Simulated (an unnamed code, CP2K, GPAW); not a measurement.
# CoO: 3 runs at one level of theory

```
Co O
1.0
     3.01440    0.00000    0.00000
     1.50720    2.61054    0.00000
     1.50720    0.87018    2.46124
Co O
1 1
Direct
  0.00000 0.00000 0.00000
  0.50000 0.50000 0.50000
```

Alike in all runs: task single point; functional PBE; k mesh 11 × 11 × 11; occupations gaussian, width 0.02 eV; collinear spin, ferromagnetic start; no spin-orbit coupling. The measured crystal is an antiferromagnetic insulator; the state found here is the runs' own. Pressure is positive in compression and, in plane waves, holds the error of the finite cutoff.

| program and potentials | plane-wave cutoff (eV) | notes | pressure (GPa) | net moment per atom (μB) |
| --- | --- | --- | --- | --- |
| unnamed code, all-electron LAPW, scalar-relativistic | - | - | -1.66 | 1.49 |
| GPAW, GPAW PAW data sets (gpaw-data 1.2.1) | 800 | 7.5 valence electrons an atom on average | -1.05 | 1.49 |
| CP2K, POTENTIAL_UZH Co GTH-PBE-q17, O GTH-PBE-q6; TZVP-MOLOPT-PBE-GTH basis | - | atomic basis; 11.5 valence electrons an atom on average | -0.49 | 1.50 |

The pressure spans -1.66 (unnamed code, all-electron LAPW, scalar-relativistic) to -0.49 GPa (CP2K, POTENTIAL_UZH Co GTH-PBE-q17, O GTH-PBE-q6; TZVP-MOLOPT-PBE-GTH basis), with all-electron results at -1.66. The net moment per atom spans 1.49 (unnamed code, all-electron LAPW, scalar-relativistic) to 1.50 μB (CP2K, POTENTIAL_UZH Co GTH-PBE-q17, O GTH-PBE-q6; TZVP-MOLOPT-PBE-GTH basis), with all-electron results at 1.49. The state is the one that the start led to, which needn't be the lowest. Rows in atomic bases carry the error of their basis and grid, which can be large.

The functional is the same throughout but for its coding, so the spread measures potentials, basis and numerics; runs on potential files found faulty are left out.

The net moment, doubled to count per formula unit, is close to the spin-only value of high-spin Co²⁺, a d⁷ ion with three unpaired electrons. Exchange splitting outweighs the octahedral crystal field, so the majority d shell is full and the minority electrons occupy mainly t2g states. Part of the spin density probably sits on oxygen through Co–O covalency, which redistributes the moment without much changing the total. This near-saturation explains why the moment hardly differs between runs, and makes it a weak test of the potentials.

Pressure is more sensitive, since it follows the balance between d–p bonding and short-range repulsion; the differences may come from the treatment of the core or from the basis. Its negative sign in every run suggests that this ferromagnetic state would prefer a slightly smaller cell. The moment is no evidence of a gap: in cubic symmetry the minority t2g band is only partly filled, and a semilocal functional tends to leave it metallic unless orbital order and stronger on-site correlation split it.

Wall-clock times with 2 atoms in the input: PBE single point in the unnamed code, 11 s on 2 threads of Arm Neoverse V2. Each time covers all that its run computed. The hosts were shared with other jobs. The unnamed code was a development build.
